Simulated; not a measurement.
Computed properties of CdO₂H₂ (P-3m1)

All numbers come from an electronic-structure code. Calculated for a static, non-magnetic cell.

Structure: CdO₂H₂ (P-3m1) from a database structure, at its r2SCAN+rVV10 minimum. Space group P-3m1 (No. 164), trigonal; conventional cell a = 3.502 Å, c = 4.569 Å, 9.71 Å³ an atom. Around Cd lie 6 O at 2.30 Å; around H lie 1 O at 0.97 Å; around O lie 1 H at 0.97 Å and 3 Cd at 2.30 Å.

```cif
data_structure
_symmetry_space_group_name_H-M 'P 1'
_symmetry_Int_Tables_number 1
_cell_length_a 3.5020
_cell_length_b 3.5020
_cell_length_c 4.5691
_cell_angle_alpha 90.003
_cell_angle_beta 90.003
_cell_angle_gamma 59.999
_cell_volume 48.53
loop_
_atom_site_label
_atom_site_type_symbol
_atom_site_fract_x
_atom_site_fract_y
_atom_site_fract_z
_atom_site_occupancy
Cd1 Cd 0.06323 0.93677 0.00000 1
H1 H 0.39656 0.27010 0.54687 1
H2 H 0.72990 0.60344 0.45313 1
O1 O 0.39655 0.27010 0.75821 1
O2 O 0.72990 0.60345 0.24179 1
```

Relaxed lattice by functional, symmetry kept:

| functional | k mesh | a (Å) | c (Å) | volume (Å³/atom) |
| --- | --- | --- | --- | --- |
| PBE-D3(BJ) | 8×8×6 | 3.546 | 4.597 | 10.02 |
| r2SCAN+rVV10 | 12×12×6 | 3.502 | 4.569 | 9.71 |
| PBE-D4 | 12×12×6 | 3.546 | 4.597 | 10.02 |

Band edges at fixed r2SCAN+rVV10 geometry:

| level | k mesh | gap (eV) | kind | edges | least direct gap (eV) | rough cost |
| --- | --- | --- | --- | --- | --- | --- |
| LDA | 12×12×6 | 1.58 | indirect | M → Γ | 1.96 | 16 core-seconds |
| PBE | 12×12×6 | 1.78 | indirect | M → Γ | 2.15 | 18 core-seconds |
| PBE+SOC | 12×12×6 | 1.78 | indirect | M → Γ | 2.12 | 2.1 core-minutes |
| r2SCAN | 12×12×6 | 2.31 | indirect | M → Γ | 2.69 | 40 core-seconds |
| HSE06 | 6×6×4 | 3.43 | indirect | M → Γ | 3.85 | 3 core-minutes |
| DDH-PBE0 | 6×6×4 | 4.48 | indirect | M → Γ | 4.91 | 5 core-minutes |
| PBE0 | 6×6×4 | 4.15 | indirect | M → Γ | 4.57 | 2.9 core-minutes |
| r2SCAN0 | 6×6×4 | 4.51 | indirect | M → Γ | 4.94 | 4 core-minutes |

PBE: smearing of 0.02 eV; the others have fixed occupations.
Wave cutoffs: 420 eV, 500 eV (r2SCAN, r2SCAN0).
Points off the special ones are mesh points or PBE's searched band edges, reused at the other levels.
Costs come from shared machines and give only the order; PBE's includes the band path. The runs had 4 threads of Arm Neoverse V1 (shared host).

The HSE06 gap is indirect, 3.43 eV (M to Γ), below the direct gap of 3.85 eV at Γ. Spin-orbit coupling changes the PBE gap by -0.003 eV, to 1.78 eV.

r2SCAN covers 32 % of the step from PBE to HSE06, while HSE06 needs about 5 times r2SCAN's rough cost (on a coarser mesh). For gaps to 0.1 eV, spin-orbit coupling (up to 0.031 eV on PBE's least or direct gap) can be left out. Among these functionals the gap stays indirect.

Only the levels marked +SOC include spin-orbit coupling.
